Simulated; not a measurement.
Runs of the program on CsMg3. The structure is orthorhombic, space group Pmm2 (No. 25). Conventional cell: a = 3.753 Å, b = 4.901 Å, c = 8.435 Å, α = 90.00°, β = 90.00°, γ = 90.00°. Cs (site symmetry mm2) is surrounded by 2 Cs at 3.75 Å and 6 Mg at 4.05 to 4.09 Å. Mg (site symmetry mm2) has 6 Mg at 3.15 to 3.17 Å as nearest neighbours. Around Mg (site symmetry mm2) lie 4 Mg at 3.05 to 3.15 Å. Mg (site symmetry mm2) is surrounded by 6 Mg at 3.05 to 3.17 Å. The cell comes from a database or a generator and needn't be the stable form of this composition.

```tsv
task	level	spin	cell	cutoff (eV)	points for each segment of the path	gap on the mesh (eV)	pressure (GPa)	relaxed volume (Å³/atom)	largest force (eV/Å)
band structure	LDA	SOC, no magnetisation	as given	420	14	none	-1.3	-	0.09
relaxation of cell and atoms	r2SCAN	off	relaxed	500	-	none	0.0	38.08	-
single point	PBE	off	as given	420	-	none	(b)	-	(a)
relaxation of cell and atoms	BLYP	off	relaxed	420	-	none	0.0	42.00	-
band structure	LDA	off	as given	420	14	none	-1.3	-	0.09
relaxation of cell and atoms	revPBE	off	relaxed	420	-	none	0.0	40.01	0.01
relaxation of cell and atoms	LDA	off	relaxed	420	-	none	0.0	33.90	-
```

Alike in all rows: potentials or basis built-in PAW; k mesh 5 × 5 × 3; smearing fermi-dirac 0.05 eV.

Fill in the values left out.

(a) 0.08; (b) -0.1.

Caveats: the PAW data sets come from PBE, with cores solved anew for the run's functional, which leaves a small shift of forces and pressure (some runs); the plane-wave basis is chosen anew once the cell has moved, so the energies of steps on either side of that aren't comparable (some runs); spin-orbit coupling is left out, which moves the levels of the heavy elements (some runs).

A k mesh can miss the band edges, and rows without SOC leave out spin-orbit coupling on Cs.

A gap of «none» marks a metal or a gap under the smearing width.

Wall times with 4 atoms in the input: PBE single point, 3.9 s; LDA band structure, 18 s; BLYP cell relaxation, 25 s; revPBE cell relaxation, 27 s; LDA cell relaxation, 31 s; r2SCAN cell relaxation, 59 s; LDA band structure with spin-orbit coupling, 2.7 min. They ran on 2 threads of Arm Neoverse V2. Launch command: `dft run input.yaml --threads 2 --pin off --max-ram 5632MiB --backend cpu --events-out ev --progress --plain --runs-dir out`. Each time covers all that its run computed. The hosts were shared, and the program was a development build.
